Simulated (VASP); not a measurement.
# CuPd (Pmmm) in VASP: further runs, part 2 of 2

VASP 6.6.1. The steps go on from the part before.

### 4 Single point, PBE (normal strain along x -0.0550, normal strain along y +0.0550)

Input file INCAR:

```
SYSTEM = CuPd
  PREC = Accurate
  ENCUT = 520
  EDIFF = 1E-6
  ISMEAR = 0
  SIGMA = 0.15
  LREAL = .False.
  LASPH = .True.
  NELM = 80
  ALGO = Normal
  ISIF = 2
  LWAVE = .False.
  LCHARG = .False.
  GGA = PE
  NBANDS = 18
```

Input file KPOINTS:

```
Automatic mesh
0
Gamma
  14 14 14
  0 0 0
```

Input file POSCAR:

```
CuPd
1.0
    2.8485492215      0.0000000000      0.0000000000
    0.0000000000      3.1801263795      0.0000000000
    0.0000000000      0.0000000000      3.0143378005
Cu Pd
1 1
Direct
    0.0000000000      0.0000000000      0.0000000000
    0.5000000000      0.5000000000      0.5000000000
```

Potentials or basis: VASP PAW PBE potentials, release 64 (Cu, Pd).

Run with:

```sh
$ cat potpaw_PBE.64/Cu/POTCAR potpaw_PBE.64/Pd/POTCAR > POTCAR
$ mpirun -np 1 vasp_std > vasp.out
```

OUTCAR:

```text
SYSTEM = CuPd
   PREC = Accurate
   ENCUT = 520
   EDIFF = 1E-6
   ISMEAR = 0
   LREAL = .False.
   LASPH = .True.
   NELM = 80
   ISIF = 2
   GGA = PE

 ion  position               nearest neighbor table
   1  0.000  0.000  0.000-   2 2.61   2 2.61   2 2.61   2 2.61   2 2.61   2 2.61   2 2.61   2 2.61

   2  0.500  0.500  0.500-   1 2.61   1 2.61   1 2.61   1 2.61   1 2.61   1 2.61   1 2.61   1 2.61

  LATTYP: Found a simple orthorhombic cell.
 ALAT       =     2.8485492215
 B/A-ratio  =     1.0582010582
 C/A-ratio  =     1.1164021164

[... 696 lines left out ...]

  FORCE on cell =-STRESS in cart. coord.  units (eV):
  Direction    XX          YY          ZZ          XY          YZ          ZX
  --------------------------------------------------------------------------------------
  -------------------------------------------------------------------------------------
  Total        0.2206465     -0.2950344     -0.2340879      0.0000000      0.0000000      0.0000000
  in kB       12.9463569    -17.3110438    -13.7350292      0.0000000      0.0000000      0.0000000
  external PRESSURE =      -6.0332387 kB  Pullay stress =       0.0000000 kB

 VOLUME and BASIS-vectors are now :
 -----------------------------------------------------------------------------
  energy-cutoff  :      520.00
  volume of cell :       27.31
      direct lattice vectors                 reciprocal lattice vectors
     2.848549221  0.000000000  0.000000000     0.351055896  0.000000000  0.000000000
     0.000000000  3.180126379  0.000000000     0.000000000  0.314452912  0.000000000
     0.000000000  0.000000000  3.014337800     0.000000000  0.000000000  0.331747822

 POSITION                                       TOTAL-FORCE (eV/Angst)
 -----------------------------------------------------------------------------------
      0.00000      0.00000      0.00000         0.000000      0.000000      0.000000
      1.42427      1.59006      1.50717         0.000000      0.000000      0.000000
 -----------------------------------------------------------------------------------
    total drift:                                0.000000      0.000000     -0.000000

  FREE ENERGIE OF THE ION-ELECTRON SYSTEM (eV)
  ---------------------------------------------------
  free  energy   TOTEN  =        -9.1780655103 eV

  energy  without entropy=       -9.1610650855  energy(sigma->0) =       -9.16956530
```

OSZICAR:

```text
N       E                     dE             d eps       ncg     rms          rms(c)
DAV:   1     0.117090055335E+03    0.11709E+03   -0.10303E+04 19998   0.163E+03
DAV:   2    -0.599408685728E+01   -0.12308E+03   -0.11456E+03 18604   0.280E+02
DAV:   3    -0.104471836460E+02   -0.44531E+01   -0.43113E+01 21576   0.640E+01
DAV:   4    -0.105193460736E+02   -0.72162E-01   -0.72091E-01 23654   0.656E+00
DAV:   5    -0.105217692115E+02   -0.24231E-02   -0.24230E-02 24740   0.124E+00    0.124E+01
DAV:   6    -0.118314104225E+02   -0.13096E+01   -0.23583E+01 19678   0.164E+02    0.104E+01
DAV:   7    -0.922581418896E+01    0.26056E+01   -0.50190E+00 23620   0.818E+01    0.244E+00
DAV:   8    -0.918508426508E+01    0.40730E-01   -0.40134E-01 24932   0.155E+01    0.167E+00
DAV:   9    -0.918041338163E+01    0.46709E-02   -0.12585E-02 27342   0.135E+00    0.428E-01
DAV:  10    -0.917842108226E+01    0.19923E-02   -0.12372E-02 20630   0.490E+00    0.166E-01
DAV:  11    -0.917840576822E+01    0.15314E-04   -0.48587E-04 20166   0.220E-01    0.158E-01
DAV:  12    -0.917824129321E+01    0.16448E-03   -0.74200E-05 23040   0.363E-01    0.116E-01
DAV:  13    -0.917806369051E+01    0.17760E-03   -0.64878E-04 22030   0.117E+00    0.350E-02
DAV:  14    -0.917806457508E+01   -0.88457E-06   -0.52601E-05 27468   0.116E-01    0.261E-02
DAV:  15    -0.917806551027E+01   -0.93519E-06   -0.44417E-07 10342   0.171E-02
   1 F= -.91780655E+01 E0= -.91695653E+01  d E =-.170004E-01
```

stdout:

```text
POSCAR found type information on POSCAR CuPd
 POSCAR found :  2 types and       2 ions
 scaLAPACK will be used
 LDA part: xc-table for (Slater+PW92), standard interpolation
 POSCAR, INCAR and KPOINTS ok, starting setup
 FFT: planning ... GRIDC
 FFT: planning ... GRID_SOFT
 FFT: planning ... GRID
 WAVECAR not read
 entering main loop
```

Wall time 3.1 min (1 thread of Intel Xeon Platinum 8259CL at 2.50GHz (Skylake/Cascade Lake), shared host); peak memory 0.36 GiB.

What came out:

* Free energy: -9.1781 eV
* Pressure: -0.6 GPa
* Band gap on the k mesh: none (metal or under the smearing width)

Levels at points of the mesh, in eV from the Fermi level:
```csv
k point,band 8,band 9,band 10,band 11,band 12,band 13,band 14,band 15
"(0.00, 0.00, 0.00)",-0.91,-0.20,-0.16,-0.12,7.14,8.81,10.79,14.31
"(0.50, 0.00, 0.00)",-1.96,-1.61,-1.13,-0.18,1.82,13.88,14.64,14.82
"(0.00, 0.50, 0.00)",-1.66,-1.50,-0.97,-0.84,0.33,14.65,15.05,15.22
"(0.50, 0.50, 0.00)",-0.14,-0.13,-0.01,0.82,1.05,6.58,6.84,15.34
"(0.00, 0.00, 0.50)",-1.72,-1.55,-0.96,-0.62,1.04,13.69,14.10,14.23
"(0.50, 0.00, 0.50)",-0.06,-0.01,0.01,1.22,1.36,7.08,7.38,14.04
"(0.00, 0.50, 0.50)",-0.47,-0.08,-0.03,0.47,0.57,6.04,6.11,16.88
"(0.50, 0.50, 0.50)",-1.16,-0.45,0.00,6.37,7.68,7.85,8.03,8.55
```

### 5 Summary

| cell | gap on the mesh (eV) | pressure (GPa) |
| --- | --- | --- |
| normal strain along x -0.1100, normal strain along y -0.0550 | none | 43.2 |
| normal strain along x +0.0000, normal strain along y +0.1100 | none | -11.9 |
| normal strain along x -0.0550, normal strain along y +0.0550 | none | -0.6 |

Alike in all rows: task single point; level PBE; potentials or basis VASP PAW PBE potentials, release 64 (Cu, Pd); no spin polarisation; k mesh 14 × 14 × 14; cutoff (eV) 520; smearing gaussian 0.15 eV.

Caveats: so large a pressure means that the cell lies far from this level's equilibrium, or that cutoff or potentials fall short (some runs).

Total energies depend on the potentials used, so only differences within one code and one set of settings carry meaning.
